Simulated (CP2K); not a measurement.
The system is TaC.

```
CELL_PARAMETERS angstrom
3.14380 0.00000 0.00000
1.57190 2.72261 0.00000
1.57190 0.90754 2.56690
ATOMIC_POSITIONS crystal
Ta 0.00000 0.00000 0.00000
C 0.50000 0.50000 0.50000
```

Base run:

* Program: CP2K 2026.2
* Functional: PBE
* Dispersion: D3(BJ)+ATM
* Potentials or basis: POTENTIAL_UZH Ta GTH-PBE-q13, C GTH-PBE-q4; TZVP-MOLOPT-PBE-GTH basis
* Density cutoff: 6123 eV
* k mesh: 10 × 10 × 10
* Occupations: fermi-dirac, width 0.05 eV
* Spin: no spin polarisation

Its results: band gap on the k mesh none (metal or under the smearing width); pressure -3.1 GPa.

Problem. The run is repeated on the same cell with these changes: dispersion from D3(BJ)+ATM to D3(BJ). What comes out?

Solution. Band gap on the k mesh none (metal or under the smearing width); pressure -4.0 GPa.

Caveats: the basis of atomic orbitals isn't converged, which shifts pressures, moduli and gaps; pairwise dispersion overbinds metals, which lowers pressure and volume.

Timing: of two timed runs behind this (inputs of 2 atoms), the shorter took 1.8 min of wall time and the longer 2.6 min, on one thread of Arm Neoverse V1. For example: PBE+D3(BJ) single point, 1.8 min. Launch command: `OMP_NUM_THREADS=1 cp2k.psmp -i tac_scf.inp -o tac_scf.out`. The hosts were shared with other jobs.
